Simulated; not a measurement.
**Calculated with an electronic-structure code: ScCuO₂, settings compared**

The input file (plane waves):

```yaml
crystal:
  lattice:
    - [3.24277319, 0.0, 0.0]
    - [-1.62138659, 2.80831982, 0.0]
    - [0.0, 0.0, 11.50053281]
  atoms:
    - { symbol: Cu, position: [0.3333, 0.6667, 0.25] }
    - { symbol: Cu, position: [0.6666, 0.3333, 0.75] }
    - { symbol: Sc, position: [0.0, 0.0, 0.0] }
    - { symbol: Sc, position: [0.0, 0.0, 0.5] }
    - { symbol: O, position: [0.3333, 0.6667, 0.08945] }
    - { symbol: O, position: [0.6666, 0.3333, 0.58945] }
    - { symbol: O, position: [0.3333, 0.6667, 0.41055] }
    - { symbol: O, position: [0.6667, 0.3334, 0.91055] }
  symmetry: { tolerance: 0.0003 }
kpoints:
  mp_grid: { grid: [6, 6, 2], shift: [0, 0, 0] }
magnetization:
  spin_polarized: false
scf:
  occupations: { method: gaussian, width: 0.0415 }
hamiltonian:
  pseudopotentials: { kind: paw }
  xc: r2scan
basis:
  ecutwfc: 500
output:
  forces: true
  stress: true
  eigenvalues: true
  write_density: true
  write_potential: true
  elf: true
  volumetric_format: npy
```

Run with:

```bash
dft run input.yaml --threads 1 --pin off --max-ram 2560MiB --backend cpu --events-out ev --progress --plain --runs-dir out
```

Origin of the cell: a database entry, scaled a little.

Output of this run (shortened):

```
Warning: the atoms were moved onto the symmetric positions of the space group found under crystal.symmetry.tolerance 3.0e-4 (fractional; no operation is sought that the atoms, as they stand i […]
Pseudopotentials: kind: paw
Pseudopotential: Cu, paw, valence charge 19, recommended cutoff 500 eV (meta_gga), Cu.paw
Pseudopotential: Sc, paw, valence charge 11, recommended cutoff 500 eV (meta_gga), Sc.paw
Pseudopotential: O, paw, valence charge 6, recommended cutoff 500 eV (meta_gga), O.paw
Functional definition: r2SCAN
  exchange = r2scan_x(k0 = k0, k1 = k1, a1 = a1)
  correlation = r2scan_c
Crystal: 8 atoms, lattice volume = 104.732 Å³
Basis set: ecut = 500 eV, 2627 PW (Γ), exchange–correlation on 96×96×360 points (64 copies of the dense FFT grid, shifted against one another)
Bands: 51, of which v1, the nominal top of the filled ones, is band 42 counted from 1 (41 counted from 0)
[… 12 lines left out …]
Initial density: superposition of atomic densities (neutral atoms: chi_scale 0, normalization atom), corrected by the library's trained network
Functional: x = r2scan, c = r2scan; τ floored in thin density (d = 2e-4 eV/Å³)
SCF iter   1: F=—  HF=-19828.264384 eV  Δρ=2.67e-2  dr2=5.67e-1  dr2_τ=2.88e-1  defer=1
SCF iter   2: F=—  HF=-19828.376252 eV  Δρ=1.85e-2  dr2=1.88e-1  dr2_τ=6.52e-3  defer=18
SCF iter   3: F=—  HF=-19828.321352 eV  Δρ=6.84e-3  dr2=3.54e-2  dr2_τ=1.32e-3  defer=18
SCF iter   4: F=—  HF=-19828.315653 eV  Δρ=2.05e-3  dr2=2.82e-3  dr2_τ=2.33e-4  defer=18
SCF iter   5: F=—  HF=-19828.315600 eV  Δρ=7.02e-4  dr2=2.52e-4  dr2_τ=2.59e-5  defer=18
SCF iter   6: F=—  HF=-19828.315718 eV  Δρ=1.88e-4  dr2=2.43e-5  dr2_τ=1.11e-6  defer=18
SCF iter   7: F=—  HF=-19828.315719 eV  Δρ=4.43e-5  dr2=1.27e-6  dr2_τ=4.70e-8  defer=18
SCF iter   8: F=—  HF=-19828.315719 eV  Δρ=9.42e-6  dr2=1.23e-7  dr2_τ=4.72e-9  defer=18
SCF iter   9: F=-19828.315719 eV  HF=-19828.315719 eV  Δρ=1.82e-6  dr2=4.91e-9  dr2_τ=2.07e-10
SCF 1 converged in 9 iterations: F = -19828.315719 eV  dr2 = 4.91e-9
SCF converged after 9 iterations
Free energy (F): -19828.315719 eV
Harris-Foulkes:  -19828.315719 eV  (|F-HF|=5.35e-10)
Internal energy: -19828.315719 eV  (E = F + TS)
E sigma→0 (E₀):  -19828.315719 eV
Fermi energy:    10.257396 eV
--- Per-component energies (eV) ---
  E_band       = -1377.120619
  E_kinetic    = 1828.318040
  E_local      = -13339.334309  (includes V_loc(G=0)·N_el)
  E_nonlocal   = 1146.490014
  E_hartree    = 5632.226830
  E_xc         = -662.380368
  E_vxc        = -955.857135  (∫ρ·V_xc dr)
  E_paw        = -5930.555205  (= ΣΔE_a)
  E_vpaw       = -1384.668995  (= ΣTr[D̂ρ^β])
  E_aug_tail   = 0.004248  (compensation charges beyond the density's cutoff)
  E_vtau       = 63.474139  (kinetic-family band-sum trace: ∫τ·v_τ [+ j·A + Jᵃ·Aᵃ] dr)
  E_ewald      = -8501.878005
  E_core_change = -1.206963  (= ΣΔE_core)
  E_smearing   = -0.000000  (= −TS)
  Σ components = -19828.315719   (vs F -19828.315719, Δ=0.00e0)
--- Forces (eV/Å), atoms counted from 1 ---
  atom   1  Cu    -0.000000     0.000000    -0.000000
  atom   2  Cu     0.000000    -0.000000     0.000000
  atom   3  Sc     0.000000    -0.000000    -0.000000
  atom   4  Sc     0.000000    -0.000000     0.000000
  atom   5  O     -0.000000     0.000000     0.054345
  atom   6  O      0.000000    -0.000000     0.054345
  atom   7  O     -0.000000     0.000000    -0.054345
  atom   8  O      0.000000    -0.000000    -0.054345
  max |Σ_I F_I| component: 6.94e-18 eV/Å
--- Stress (GPa, compression-positive) ---
       -3.480378       0.000000       0.000000
        0.000000      -3.480378      -0.000000
        0.000000      -0.000000      -6.591476
  P = ⅓ Tr σ = -4.5174 GPa (-45.174 kbar)
```

The same input was run again with these changes:

1. `scf.mixing.algorithm` default → msr1; `scf.mixing.beta` default → 0.9; `scf.mixing.ndim` default → 8; `scf.occupations.method` gaussian → cold; `scf.occupations.width` 0.0415 → 0.1
2. `scf.n_extra_bands` default → 1; `hamiltonian.dispersion` default → d3bjatm
3. `hamiltonian.pseudopotentials` { kind: paw } → { kind: paw, source: jth }; `kpoints.mp_grid.grid` [6, 6, 2] → [9, 9, 3]
4. `scf.initial_density.chi_scale` default → 0.1

```
 run        end  SCF iterations  P (GPa)  max force component (eV/Å)  moment (μB)  ΔE(σ→0) (meV/atom)
base  converged               9    -4.52                       0.054            –                   0
   1  converged               9    -4.52                       0.054            –                0.00
   2  converged               9    -5.59                       0.055            –                   –
   3  converged              10    -3.80                       0.005            –                   –
   4  converged              10    -4.52                       0.054            –                0.00
```

Energies are compared only where functional, datasets, charge and starting cell are the same.

Run 3: the cutoff lies below the datasets' advice.

The base run ran for 13 s of wall time on 1 CPU thread(s) of a shared host, from the program's own first density.
